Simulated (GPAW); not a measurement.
ZrTiN2:

```xyz
4
Lattice="3.1587 0.0000 0.0000 0.0000 3.1587 0.0000 0.0000 0.0000 4.4597" Properties=species:S:1:pos:R:3 pbc="T T T"
Zr    0.0000    0.0000    0.0000
Ti    1.5794    1.5794    2.2298
N     1.5794    1.5794    0.0000
N     0.0000    0.0000    2.2298
```

The cell comes from a database or a generator and needn't be the stable form of this composition.

```yaml
Program: GPAW 26.7.0
Task: relaxation of cell and atoms
Functional: PBEsol
Dispersion: D3(BJ)
Potentials_or_basis: PAW data sets generated in the run's folder for this functional
Cutoff: 800 eV
Basis: pw
k_mesh: 6 × 6 × 5
Occupations: fermi-dirac, width 0.05 eV
Spin: no spin polarisation
```

At the start: pressure -17.2 GPa; volume 11.12 Å³/atom.

Question: How do energy, volume and symmetry change on relaxing?

Answer: Over 6 steps the energy falls by 38.8 meV/atom and the volume is 10.40 Å³/atom (-6.5 %); space group P4/mmm (No. 123, to 0.05 Å).

The path:
```
step  energy change (eV)  largest force (eV/Å)  pressure (GPa)  volume (Å³)
   1              0.0000                0.0000          -17.20        44.50
   2             -0.0540                0.0000          -14.33        43.93
   3             -0.1530                0.0000            1.47        41.38
   4             -0.1550                0.0000           -0.02        41.59
   5             -0.1550                0.0000            0.01        41.59
   6             -0.1553                0.0000            0.02        41.59
```

Final structure:
```
CELL_PARAMETERS angstrom
3.09663 0.00000 0.00000
0.00000 3.09663 0.00000
0.00000 0.00000 4.33693
ATOMIC_POSITIONS crystal
Zr 0.00000 0.00000 0.00000
Ti 0.50000 0.50000 0.50000
N 0.50000 0.50000 0.00000
N 0.00000 0.00000 0.50000
```

Caveat: the real-space grid changes only in steps as the cell moves; pairwise dispersion overbinds metals, which lowers pressure and volume.

Cost: the PBEsol+D3(BJ) cell relaxation behind this (4 atoms in its input) needed 3.4 min of wall time on one thread of Intel Xeon Platinum 8488C (Sapphire Rapids). The host was shared with other jobs.
